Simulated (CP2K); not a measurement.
A run of CP2K 2026.2:

The input bao2_bands.inp:

```
&GLOBAL
  PROJECT bao2_bands
  RUN_TYPE ENERGY_FORCE
  PRINT_LEVEL LOW
&END GLOBAL
&FORCE_EVAL
  METHOD QS
  STRESS_TENSOR ANALYTICAL
  &DFT
    BASIS_SET_FILE_NAME BASIS_MOLOPT_UZH
    POTENTIAL_FILE_NAME POTENTIAL_UZH
    &MGRID
      CUTOFF 600
      REL_CUTOFF 60
      NGRIDS 5
    &END MGRID
    &QS
      METHOD GPW
      EPS_DEFAULT 1.0E-9
    &END QS
    &KPOINTS
      SCHEME MONKHORST-PACK 10 10 10
      GAMMA_CENTERED T
      SYMMETRY T
      SYMMETRY_BACKEND SPGLIB
    &END KPOINTS
    &SCF
      SCF_GUESS ATOMIC
      EPS_SCF 1.0E-6
      MAX_SCF 100
      ADDED_MOS 12
      CHOLESKY OFF
      EPS_EIGVAL 1.0E-7
      &DIAGONALIZATION ON
        ALGORITHM STANDARD
      &END DIAGONALIZATION
      &MIXING ON
        METHOD BROYDEN_MIXING
        ALPHA 0.4
        BETA 1.5
        NBUFFER 8
      &END MIXING
      &SMEAR ON
        METHOD FERMI_DIRAC
        ELECTRONIC_TEMPERATURE [K] 300.557
      &END SMEAR
    &END SCF
    &XC
      &XC_FUNCTIONAL
        &GGA_X_PBE_SOL
        &END GGA_X_PBE_SOL
        &GGA_C_PBE_SOL
        &END GGA_C_PBE_SOL
      &END XC_FUNCTIONAL
    &END XC
    &PRINT
      &KPOINTS ON
      &END KPOINTS
      &MULLIKEN ON
      &END MULLIKEN
      &MO ON
        ENERGIES T
        OCCUPATION_NUMBERS T
        &EACH
          QS_SCF 0
        &END EACH
        ADD_LAST NUMERIC
      &END MO
      &BAND_STRUCTURE
        FILE_NAME bands.bs
        ADDED_MOS 2
        &KPOINT_SET
          UNITS B_VECTOR
          NPOINTS 10
          SPECIAL_POINT GAMMA 0.00000000 0.00000000 0.00000000
          SPECIAL_POINT X 0.50000000 -0.50000000 0.00000000
          SPECIAL_POINT Y 0.50000000 -0.50000000 0.15726165
          SPECIAL_POINT S 0.32863083 -0.32863083 0.32863083
          SPECIAL_POINT GAMMA 0.00000000 0.00000000 0.00000000
          SPECIAL_POINT Z 0.50000000 0.50000000 -0.50000000
          SPECIAL_POINT S1 0.67136918 0.32863083 -0.32863083
          SPECIAL_POINT N 0.50000000 0.00000000 0.00000000
          SPECIAL_POINT P 0.75000000 -0.25000000 -0.25000000
          SPECIAL_POINT Y1 0.84273835 0.15726165 -0.50000000
          SPECIAL_POINT Z 0.50000000 0.50000000 -0.50000000
        &END KPOINT_SET
        &KPOINT_SET
          UNITS B_VECTOR
          NPOINTS 10
          SPECIAL_POINT X 0.50000000 -0.50000000 0.00000000
          SPECIAL_POINT P 0.75000000 -0.25000000 -0.25000000
        &END KPOINT_SET
      &END BAND_STRUCTURE
    &END PRINT
  &END DFT
  &SUBSYS
    &CELL
      A 4.3259028849 0.0000000000 0.0000000000
      B 0.9850598415 4.2122550823 0.0000000000
      C -2.6554813632 -2.1061275412 2.6881371394
      PERIODIC XYZ
    &END CELL
    &COORD
      SCALED
      Ba  0.0000000000 0.0000000000 0.0000000000
      O   0.6093000000 0.6093000000 0.0000000000
      O   0.3907000000 0.3907000000 0.0000000000
    &END COORD
    &KIND Ba
      BASIS_SET TZVP-MOLOPT-PBE-GTH-q10
      POTENTIAL GTH-PBE-q10
    &END KIND
    &KIND O
      BASIS_SET TZVP-MOLOPT-PBE-GTH-q6
      POTENTIAL GTH-PBE-q6
    &END KIND
    &PRINT
      &ATOMIC_COORDINATES ON
      &END ATOMIC_COORDINATES
      &CELL ON
      &END CELL
    &END PRINT
  &END SUBSYS
  &PRINT
    &FORCES ON
    &END FORCES
    &STRESS_TENSOR ON
    &END STRESS_TENSOR
  &END PRINT
&END FORCE_EVAL
```

Potentials or basis: POTENTIAL_UZH Ba GTH-PBE-q10, O GTH-PBE-q6; TZVP-MOLOPT-PBE-GTH basis.

Run with:

```sh
$ OMP_NUM_THREADS=1 cp2k.psmp -i bao2_bands.inp -o bao2_bands.out
```

Hardware: 1 thread of Arm Neoverse V1 (shared host).

Q: How long does it take, and how much memory?

A: Wall time 2.6 min on 1 thread of Arm Neoverse V1, with other jobs on the host, peak memory 0.5 GiB. Counts: scf iterations 17, k points 102, basis 61, bands 23, force evaluations 1.
